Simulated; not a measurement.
EuZn2Sb2:

```
Eu Sb Zn
1.0
     4.51087    0.00000    0.00000
    -2.25543    3.90652    0.00000
     0.00000    0.00000    7.52255
Eu Sb Zn
1 2 2
Direct
  0.00000 0.00000 0.00000
  0.33333 0.66667 0.26743
  0.66667 0.33333 0.73257
  0.33333 0.66667 0.63850
  0.66667 0.33333 0.36150
```

The cell is a database's computed one.

Base run:

* Program: an electronic-structure code
* Functional: PBE
* Potentials or basis: built-in PAW
* Cutoff: 420 eV (not typed: the program's choice for these potentials)
* k mesh: 6 × 6 × 3
* Occupations: fermi-dirac, width 0.05 eV
* Spin: collinear spin, ferromagnetic start
* Starting moments: [10.5, 0.0, 0.0, 0.0, 0.0] μB
* Fixed moment: 10.5 μB

Its results: pressure 4.0 GPa; site moments Eu +7.22; Sb +0.33; Zn +0.22 μB; largest force 0.192 eV/Å.

Question: The run is repeated on the same cell with these changes: fixed moment from 10.5 μB to 1.8 μB; moments at the start from [10.5, 0.0, 0.0, 0.0, 0.0] to [1.8, 0.0, 0.0, 0.0, 0.0]. What comes out?

Answer: Pressure 0.1 GPa; site moments Eu +2.58; Sb -0.07; Zn -0.07 μB; largest force 0.206 eV/Å.

Caveats: the total moment is fixed, so each spin has its own Fermi level; a cell with one magnetic atom can't hold antiferromagnetic order, which such compounds often take; the thresholds are loose for stress.

Run times: of two timed runs behind this (PBE single point; inputs of 5 atoms), the shorter took 12 s of wall time and the longer 27 s, on 2 threads of Arm Neoverse V2. Launch command: `dft run input.yaml --threads 2 --pin off --max-ram 5632MiB --backend cpu --events-out ev --progress --plain --runs-dir out`. The hosts were shared, and the program was a development build.
